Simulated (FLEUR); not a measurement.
# FeSi2 (Linzhiite) (P4/mmm) in FLEUR: notebook, part 2 of 2

FLEUR MaX-R8.1 (later development tree). Earlier steps stand in the parts before.

**3. Band structure, PBEsol, collinear spin, ferromagnetic start**

This run uses another cell than the first one, of 12.93 Å³/atom, 0.955 times its volume.

Changes to inp.xml since step 2:

```diff
@@ -26,5 +26,5 @@
          <bravaisMatrix>
-            <row-1>    5.2357504684193295     0.0000000000000000     0.0000000000000000</row-1>
-            <row-2>    0.0000000000000000     5.2357504684193295     0.0000000000000000</row-2>
-            <row-3>    0.0000000000000000     0.0000000000000000    10.0033265283567445</row-3>
+            <row-1>    5.1551876487796280     0.0000000000000000     0.0000000000000000</row-1>
+            <row-2>    0.0000000000000000     5.1551876487796280     0.0000000000000000</row-2>
+            <row-3>    0.0000000000000000     0.0000000000000000     9.8494047178163822</row-3>
          </bravaisMatrix>
@@ -34,3 +34,3 @@
       <species name="Iron (Fe) 3.000" element="Fe" atomicNumber="26">
-         <mtSphere radius="2.01" gridPoints="747" logIncrement="0.016"/>
+         <mtSphere radius="2.01" gridPoints="735" logIncrement="0.017"/>
          <atomicCutoffs lmax="9" lnonsphr="9"/>
@@ -50,3 +50,3 @@
       <species name="Silicon (Si)" element="Si" atomicNumber="14">
-         <mtSphere radius="1.77" gridPoints="659" logIncrement="0.017"/>
+         <mtSphere radius="1.77" gridPoints="649" logIncrement="0.018"/>
          <atomicCutoffs lmax="8" lnonsphr="8"/>
```

Contents of crystal.txt:

```
FeSi2
&input cartesian=F /
2.7280078217  0.0000000000  0.0000000000
0.0000000000  2.7280078217  0.0000000000
0.0000000000  0.0000000000  5.2120805177
1.8897261246
1.0 1.0 1.0

3
26 0.0000000000  0.0000000000  0.0000000000 : 3.000
14 0.5000000000  0.5000000000  0.7300000000
14 0.5000000000  0.5000000000  0.2700000000

&kpt div1=10 div2=10 div3=5 gamma=T /
```

Changes to inp.xml (bands) since step 2:

```diff
@@ -26,5 +26,5 @@
          <bravaisMatrix>
-            <row-1>    5.2357504684193295     0.0000000000000000     0.0000000000000000</row-1>
-            <row-2>    0.0000000000000000     5.2357504684193295     0.0000000000000000</row-2>
-            <row-3>    0.0000000000000000     0.0000000000000000    10.0033265283567445</row-3>
+            <row-1>    5.1551876487796280     0.0000000000000000     0.0000000000000000</row-1>
+            <row-2>    0.0000000000000000     5.1551876487796280     0.0000000000000000</row-2>
+            <row-3>    0.0000000000000000     0.0000000000000000     9.8494047178163822</row-3>
          </bravaisMatrix>
@@ -34,3 +34,3 @@
       <species name="Iron (Fe) 3.000" element="Fe" atomicNumber="26">
-         <mtSphere radius="2.01" gridPoints="747" logIncrement="0.016"/>
+         <mtSphere radius="2.01" gridPoints="735" logIncrement="0.017"/>
          <atomicCutoffs lmax="9" lnonsphr="9"/>
@@ -50,3 +50,3 @@
       <species name="Silicon (Si)" element="Si" atomicNumber="14">
-         <mtSphere radius="1.77" gridPoints="659" logIncrement="0.017"/>
+         <mtSphere radius="1.77" gridPoints="649" logIncrement="0.018"/>
          <atomicCutoffs lmax="8" lnonsphr="8"/>
```

Potentials or basis: all-electron, FLAPW.

On the command line:

```console
inpgen -f crystal.txt -profile fastHighL
# inp.xml edited to the form shown
fleur_MPI
fleur_MPI   # second run, on inp.xml (bands)
```

Wall time 21 min (1 thread of Arm Neoverse V2, shared host); peak memory 0.12 GiB.

Results (log left out):

* Free energy: -50360.5978 eV
* Band gap along the path: none (metal or under the smearing width)
* Net moment: 0.08 μB per cell
* Site moments: Fe +0.08; Si -0.00 μB
* Valence electrons inside the program's atomic spheres: Fe 14.36; Si 9.18 (radii Fe 2.01, Si 1.77 bohr)

Levels at the corners of the path, in eV from the Fermi level:
Spin up:
| point | band 16 | band 17 | band 18 | band 19 | band 20 | band 21 | band 22 | band 23 | band 24 | band 25 |
| --- | --- | --- | --- | --- | --- | --- | --- | --- | --- | --- |
| Γ | -3.44 | -1.58 | -1.46 | -1.46 | -0.63 | 4.32 | 4.32 | 6.15 | 7.09 | 7.85 |
| X | -4.32 | -3.71 | -3.02 | -1.99 | -1.06 | 0.06 | 1.22 | 2.21 | 7.85 | 8.16 |
| M | -4.30 | -4.30 | -3.20 | -2.11 | -0.02 | 0.05 | 2.52 | 3.01 | 3.01 | 3.26 |
| Γ | -3.44 | -1.58 | -1.46 | -1.46 | -0.63 | 4.32 | 4.32 | 6.15 | 7.09 | 7.85 |
| Z | -3.42 | -2.30 | -1.50 | -1.50 | -0.63 | 2.26 | 5.37 | 5.37 | 6.38 | 6.45 |
| R | -5.97 | -3.02 | -2.33 | -1.99 | -1.07 | 0.47 | 2.16 | 4.56 | 4.88 | 7.53 |
| A | -4.58 | -3.24 | -3.24 | -1.71 | 0.05 | 0.44 | 0.44 | 1.30 | 2.44 | 3.70 |
| Z | -3.42 | -2.30 | -1.50 | -1.50 | -0.63 | 2.26 | 5.37 | 5.37 | 6.38 | 6.45 |
| X | -4.32 | -3.71 | -3.02 | -1.99 | -1.06 | 0.06 | 1.22 | 2.21 | 7.85 | 8.16 |
| R | -5.97 | -3.02 | -2.33 | -1.99 | -1.07 | 0.47 | 2.16 | 4.56 | 4.88 | 7.53 |
| M | -4.30 | -4.30 | -3.20 | -2.11 | -0.02 | 0.05 | 2.52 | 3.01 | 3.01 | 3.26 |
| A | -4.58 | -3.24 | -3.24 | -1.71 | 0.05 | 0.44 | 0.44 | 1.30 | 2.44 | 3.70 |
Spin down:
| point | band 17 | band 18 | band 19 | band 20 | band 21 | band 22 | band 23 | band 24 |
| --- | --- | --- | --- | --- | --- | --- | --- | --- |
| Γ | -1.51 | -1.41 | -1.41 | -0.58 | 4.31 | 4.31 | 6.15 | 7.12 |
| X | -3.71 | -2.93 | -1.95 | -1.00 | 0.17 | 1.27 | 2.27 | 7.85 |
| M | -4.30 | -3.20 | -2.06 | -0.02 | 0.23 | 2.56 | 3.02 | 3.02 |
| Γ | -1.51 | -1.41 | -1.41 | -0.58 | 4.31 | 4.31 | 6.15 | 7.12 |
| Z | -2.30 | -1.45 | -1.45 | -0.58 | 2.31 | 5.37 | 5.37 | 6.38 |
| R | -3.00 | -2.25 | -1.95 | -1.01 | 0.60 | 2.16 | 4.58 | 4.88 |
| A | -3.24 | -3.24 | -1.65 | 0.23 | 0.48 | 0.48 | 1.30 | 2.47 |
| Z | -2.30 | -1.45 | -1.45 | -0.58 | 2.31 | 5.37 | 5.37 | 6.38 |
| X | -3.71 | -2.93 | -1.95 | -1.00 | 0.17 | 1.27 | 2.27 | 7.85 |
| R | -3.00 | -2.25 | -1.95 | -1.01 | 0.60 | 2.16 | 4.58 | 4.88 |
| M | -4.30 | -3.20 | -2.06 | -0.02 | 0.23 | 2.56 | 3.02 | 3.02 |
| A | -3.24 | -3.24 | -1.65 | 0.23 | 0.48 | 0.48 | 1.30 | 2.47 |

Core levels (eV from the Fermi level):
```
atom                                                   levels
1 Fe  1s1/2 -6983.4, 2s1/2 -811.8, 2p1/2 -699.3, 2p3/2 -686.8
2 Si                                            1s1/2 -1777.4
3 Si                                            1s1/2 -1777.4
```

**4. Band structure, PBEsol, collinear spin, ferromagnetic start**

This run uses another cell than the first one, of 12.31 Å³/atom, 0.909 times its volume.

Changes to inp.xml since step 3:

```diff
@@ -26,5 +26,5 @@
          <bravaisMatrix>
-            <row-1>    5.1551876487796280     0.0000000000000000     0.0000000000000000</row-1>
-            <row-2>    0.0000000000000000     5.1551876487796280     0.0000000000000000</row-2>
-            <row-3>    0.0000000000000000     0.0000000000000000     9.8494047178163822</row-3>
+            <row-1>    5.0720249184263997     0.0000000000000000     0.0000000000000000</row-1>
+            <row-2>    0.0000000000000000     5.0720249184263997     0.0000000000000000</row-2>
+            <row-3>    0.0000000000000000     0.0000000000000000     9.6905155669488003</row-3>
          </bravaisMatrix>
@@ -34,3 +34,3 @@
       <species name="Iron (Fe) 3.000" element="Fe" atomicNumber="26">
-         <mtSphere radius="2.01" gridPoints="735" logIncrement="0.017"/>
+         <mtSphere radius="2.01" gridPoints="721" logIncrement="0.017"/>
          <atomicCutoffs lmax="9" lnonsphr="9"/>
@@ -50,3 +50,3 @@
       <species name="Silicon (Si)" element="Si" atomicNumber="14">
-         <mtSphere radius="1.77" gridPoints="649" logIncrement="0.018"/>
+         <mtSphere radius="1.77" gridPoints="639" logIncrement="0.018"/>
          <atomicCutoffs lmax="8" lnonsphr="8"/>
```

Contents of crystal.txt:

```
FeSi2
&input cartesian=F /
2.6840000000  0.0000000000  0.0000000000
0.0000000000  2.6840000000  0.0000000000
0.0000000000  0.0000000000  5.1280000000
1.8897261246
1.0 1.0 1.0

3
26 0.0000000000  0.0000000000  0.0000000000 : 3.000
14 0.5000000000  0.5000000000  0.7300000000
14 0.5000000000  0.5000000000  0.2700000000

&kpt div1=10 div2=10 div3=5 gamma=T /
```

Changes to inp.xml (bands) since step 3:

```diff
@@ -26,5 +26,5 @@
          <bravaisMatrix>
-            <row-1>    5.1551876487796280     0.0000000000000000     0.0000000000000000</row-1>
-            <row-2>    0.0000000000000000     5.1551876487796280     0.0000000000000000</row-2>
-            <row-3>    0.0000000000000000     0.0000000000000000     9.8494047178163822</row-3>
+            <row-1>    5.0720249184263997     0.0000000000000000     0.0000000000000000</row-1>
+            <row-2>    0.0000000000000000     5.0720249184263997     0.0000000000000000</row-2>
+            <row-3>    0.0000000000000000     0.0000000000000000     9.6905155669488003</row-3>
          </bravaisMatrix>
@@ -34,3 +34,3 @@
       <species name="Iron (Fe) 3.000" element="Fe" atomicNumber="26">
-         <mtSphere radius="2.01" gridPoints="735" logIncrement="0.017"/>
+         <mtSphere radius="2.01" gridPoints="721" logIncrement="0.017"/>
          <atomicCutoffs lmax="9" lnonsphr="9"/>
@@ -50,3 +50,3 @@
       <species name="Silicon (Si)" element="Si" atomicNumber="14">
-         <mtSphere radius="1.77" gridPoints="649" logIncrement="0.018"/>
+         <mtSphere radius="1.77" gridPoints="639" logIncrement="0.018"/>
          <atomicCutoffs lmax="8" lnonsphr="8"/>
```

On the command line:

```console
inpgen -f crystal.txt -profile fastHighL
# inp.xml edited to the form shown
fleur_MPI
fleur_MPI   # second run, on inp.xml (bands)
```

Wall time 21 min (1 thread of Arm Neoverse V2, shared host); peak memory 0.12 GiB.

The run converged. Its results:

```yaml
Free_energy: -50360.6677 eV
Band_gap_along_the_path: none (metal or under the smearing width)
Net_moment: 0.00 μB per cell
Valence_electrons_inside_the_program's_atomic_spheres: Fe 14.42; Si 9.21 (radii Fe 2.01, Si 1.77 bohr)
```

Levels at the corners of the path, in eV from the Fermi level:
Spin up:
```csv
point,band 18,band 19,band 20,band 21,band 22,band 23
Γ,-1.53,-1.53,-0.65,4.54,4.54,6.42
X,-3.21,-2.11,-1.11,0.11,1.44,2.29
M,-3.20,-2.27,0.17,0.40,2.59,2.98
Γ,-1.53,-1.53,-0.65,4.54,4.54,6.42
Z,-1.58,-1.58,-0.65,2.46,5.64,5.64
R,-2.47,-2.10,-1.12,0.59,2.27,4.89
A,-3.35,-1.82,0.17,0.42,0.42,1.16
Z,-1.58,-1.58,-0.65,2.46,5.64,5.64
X,-3.21,-2.11,-1.11,0.11,1.44,2.29
R,-2.47,-2.10,-1.12,0.59,2.27,4.89
M,-3.20,-2.27,0.17,0.40,2.59,2.98
A,-3.35,-1.82,0.17,0.42,0.42,1.16
```
Spin down:
```
point  band 17  band 18  band 19  band 20  band 21  band 22  band 23  band 24
    Γ    -1.67    -1.53    -1.53    -0.65     4.54     4.54     6.42     7.18
    X    -3.85    -3.21    -2.11    -1.11     0.11     1.44     2.29     7.89
    M    -4.46    -3.20    -2.27     0.17     0.40     2.59     2.98     2.98
    Γ    -1.67    -1.53    -1.53    -0.65     4.54     4.54     6.42     7.18
    Z    -2.37    -1.58    -1.58    -0.65     2.46     5.64     5.64     6.36
    R    -3.16    -2.47    -2.10    -1.12     0.59     2.27     4.89     4.89
    A    -3.35    -3.35    -1.82     0.17     0.42     0.42     1.16     2.83
    Z    -2.37    -1.58    -1.58    -0.65     2.46     5.64     5.64     6.36
    X    -3.85    -3.21    -2.11    -1.11     0.11     1.44     2.29     7.89
    R    -3.16    -2.47    -2.10    -1.12     0.59     2.27     4.89     4.89
    M    -4.46    -3.20    -2.27     0.17     0.40     2.59     2.98     2.98
    A    -3.35    -3.35    -1.82     0.17     0.42     0.42     1.16     2.83
```

Core levels (eV from the Fermi level):
```tsv
atom	levels
1 Fe	1s1/2 -6983.4, 2s1/2 -811.8, 2p1/2 -699.3, 2p3/2 -686.8
2 Si	1s1/2 -1777.3
3 Si	1s1/2 -1777.3
```

Caveat: the starting moments collapsed, and a magnetic state may lie lower.
